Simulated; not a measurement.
# Compressing HfZn2: a fit and a missing row

HfZn2, Fd-3m, a = 7.233 Å. The structure is a COD entry; whether it is the stable form wasn't checked. The program: PBEsol, PAW, 420 eV, Γ-centred 8×8×8 mesh on 6 atoms, Gaussian smearing 0.10 eV; no spin polarisation. Symmetry fixes shape and atoms, so the cell is only scaled; pressure is positive in compression.

| V (Å³/atom) | P (GPa) |
| --- | --- |
| 13.875 | 20.98 |
| 14.348 | ? |
| 14.821 | 8.80 |
| 15.294 | 4.05 |
| 15.767 | 0.00 |
| 16.240 | -3.45 |
| 16.713 | -6.38 |
| 17.344 | -9.61 |

Q: Take V0 = 15.767 Å³/atom, fit the third-order Birch–Murnaghan form to the other rows, and predict the missing pressure.

A: With the Eulerian strain f = ½[(V0/V)^(2/3) − 1] and y = P/[3f(1 + 2f)^(5/2)], the form is the line y = B0 + 1.5 B0 (B0′ − 4) f. Rows (f, y): 0.04448, 127.1; 0.02106, 125.6; 0.01026, 125.1; -0.00976, 123.8; -0.01905, 123.0; -0.03079, 122.0. Means f = 0.002700, y = 124.43; Σ(Δf)² = 0.003890, ΣΔfΔy = 0.2584; the slope is their ratio. y = 124.3 + 66.44 f GPa, so B0 = 124.3 GPa and B0′ = 4 + 2 × (66.44)/(3 × 124.3) = 4.36. At V = 14.348, f = 0.03245, y = 126.46 and P = 14.41 GPa. The run gave 14.39 GPa, so the fit is 0.02 GPa too high, within twice the rms miss on the fitted rows (0.02 GPa).

Spin–orbit coupling is left out, which can shift energies with elements as heavy as these.

Wall-clock times with 6 atoms in the input, where recorded: PBEsol single point (7 runs), 11 to 15 s each; PBEsol cell relaxation, 71 s. They ran on one thread of Arm Neoverse V1. Launch command: `dft run input.yaml --threads 1 --pin off --max-ram 2560MiB --backend cpu --events-out ev --progress --plain --runs-dir out`. Each time covers all that its run computed. The hosts were shared, and the program was a development build.
